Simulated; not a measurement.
**Ti$_{5}$Ge$_{3}$ (P6_3/mcm) under several functionals**

Plane-wave DFT with scalar-relativistic PAW potentials. The same structure was relaxed (cell and atoms, symmetry kept) in separate runs at each level. No spin polarisation.

**Question.** How do the levels PBE, PBEsol, r2SCAN compare?

**Answer.**
```csv
level,cutoff (eV),k mesh,V (Å³/atom),a (Å),c (Å),B0 (GPa)
PBEsol,420,6×6×8,15.662,7.498,5.147,141
r2SCAN,500,6×6×8,16.021,7.548,5.196,138
PBE,420,6×6×8,16.241,7.583,5.218,129
```

The usual order of volumes, PBEsol < PBE, holds here (15.662, 16.241 Å³/atom). As a rule PBEsol, built on the gradient expansion of slowly varying densities, lies between LDA and PBE; PBE's stronger gradient term for exchange weakens bonds. r2SCAN lies 1.4 % under PBE in volume. B0 goes from 140.7 to 129.1 GPa as the volume grows by 3.7 %; on one curve with B' = 4.3 the volume alone, B ∝ V^(−B'), would give 120.5 GPa, and the rest of the difference is the functional's own stiffness.

Time and hardware: 24 of the runs behind this (inputs of 16 atoms) took 74 s to 2.9 min of wall time each (median 2.2 min), on 4 threads of Intel Xeon at 2.7 GHz or virtual AMD Turin (Zen 5). The hosts were shared with other jobs. The program was a development build.
